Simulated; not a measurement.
Wanted: the native input for a run.

| Property | Result |
| --- | --- |
| Task | band structure |
| Functional | LDA |
| Potentials or basis | built-in PAW |
| Cutoff | 420 eV (not typed: the program's choice for these potentials) |
| k mesh | 8 × 8 × 8 |
| Occupations | fermi-dirac, width 0.05 eV |
| Spin | no spin polarisation |
| Path | [["G", "X", "W", "K", "G", "L", "U", "W", "L", "K"], ["U", "X"]] |
| Points for each segment of the path | 14 |

The system is HgSe.

```
Hg Se
1.0
     0.00000    2.90461    2.90461
     2.90461    0.00000    2.90461
     2.90461    2.90461    0.00000
Hg Se
1 1
Direct
  0.00000 0.00000 0.00000
  0.50000 0.50000 0.50000
```

Measurements of this composition are mostly on another form, of space group No. 216.

These files were run (other wordings do the same):

input.yaml

```yaml
crystal:
  lattice:
    - [0.0, 2.904612, 2.904612]
    - [2.904612, 0.0, 2.904612]
    - [2.904612, 2.904612, 0.0]
  atoms:
    - { symbol: Hg, position: [0.0, 0.0, 0.0] }
    - { symbol: Se, position: [0.5, 0.5, 0.5] }
hamiltonian:
  xc: lda
  pseudopotentials: { kind: paw }
kpoints:
  mp_grid: { grid: [8, 8, 8] }
  band_path:
    path:
      - [[0.0, 0.0, 0.0], [0.5, 0.0, 0.5], [0.5, 0.25, 0.75], [0.375, 0.375, 0.75], [0.0, 0.0, 0.0], [0.5, 0.5, 0.5], [0.625, 0.25, 0.625], [0.5, 0.25, 0.75], [0.5, 0.5, 0.5], [0.375, 0.375, 0.75]]
      - [[0.625, 0.25, 0.625], [0.5, 0.0, 0.5]]
    npoints: 14
scf:
  occupations: { method: fermi_dirac, width: 0.05 }
  n_extra_bands: 6
output:
  forces: true
  stress: true
  eigenvalues: true
  fatbands: true
```

Potentials or basis: built-in PAW.

Launch:

```console
$ dft run input.yaml --threads 2 --pin off --max-ram 5632MiB --backend cpu --events-out ev --progress --plain --runs-dir out
```

Results of the run:

The pressure is -6.3 GPa. The band gap on the k mesh is none (metal or under the smearing width).

Caveat: spin-orbit coupling is left out, which moves the levels of the heavy elements; the PAW data sets come from PBE, with cores solved anew for the run's functional, which leaves a small shift of forces and pressure.

Run time: 3.9 s on 2 threads of Arm Neoverse V1, with other jobs on the host, peak memory 0.34 GiB.
